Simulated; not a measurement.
NaSbTe$_{2}$ under strains and displacements

These are results of DFT PBE, scalar-relativistic, plane waves, PAW, not measurements.

Cutoff 420 eV; k points 10×10×8 on the computed 4-atom cell (Γ-centred); Gaussian smearing, width 0.10 eV; no spin polarisation.

Reference cell:

```
CELL_PARAMETERS angstrom
4.45205 0.00000 0.00000
0.00000 4.45205 0.00000
0.00000 0.00000 6.19416
ATOMIC_POSITIONS crystal
Na 0.00000 0.00000 0.00000
Sb 0.50000 0.50000 0.50000
Te 0.00000 0.00000 0.50000
Te 0.50000 0.50000 0.00000
```

Each variant moves atoms of this cell by the vectors given, if any (Å), and then applies a symmetric strain (tensor components, Cartesian axes). The reference cell isn't relaxed at this level. Energies are per atom at zero smearing, counted from the reference cell. Pressure is positive in compression.

1. strain (xx yy zz yz xz xy, %) 0.95 0.95 -5.05 0.00 0.00 0.00
2. strain (xx yy zz yz xz xy, %) -3.45 -3.45 -0.45 0.00 0.00 0.00
3. strain (xx yy zz yz xz xy, %) -0.68 -0.68 2.32 0.00 0.00 0.00
4. strain (xx yy zz yz xz xy, %) -4.76 -4.76 -1.76 0.00 0.00 0.00
5. strain (xx yy zz yz xz xy, %) 5.43 5.43 3.93 0.00 0.00 0.00
6. strain (xx yy zz yz xz xy, %) 1.33 1.33 -1.67 0.00 0.00 0.00
7. strain (xx yy zz yz xz xy, %) 0.91 0.91 -2.09 0.00 0.00 0.00

The reference cell has pressure 0.08 GPa, largest force 0.000 eV/Å and no gap (metal).

| variant | ΔE (meV/atom) | P (GPa) | space group |
| --- | --- | --- | --- |
| 1 | 22.9 | 1.94 | P4/mmm |
| 2 | 29.6 | 3.58 | P4/mmm |
| 3 | 5.7 | -0.23 | P4/mmm |
| 4 | 63.0 | 5.96 | P4/mmm |
| 5 | 64.8 | -3.86 | P4/mmm |
| 6 | 2.8 | -0.16 | P4/mmm |
| 7 | 3.0 | 0.32 | P4/mmm |

Spin-orbit coupling is left out, which matters for the bands of heavy elements.

Timing: 8 timed runs behind this (PBE single point; inputs of 4 atoms) took 25 to 40 s of wall time each (median 31 s), on one thread (processor not recorded). The program was a development build.
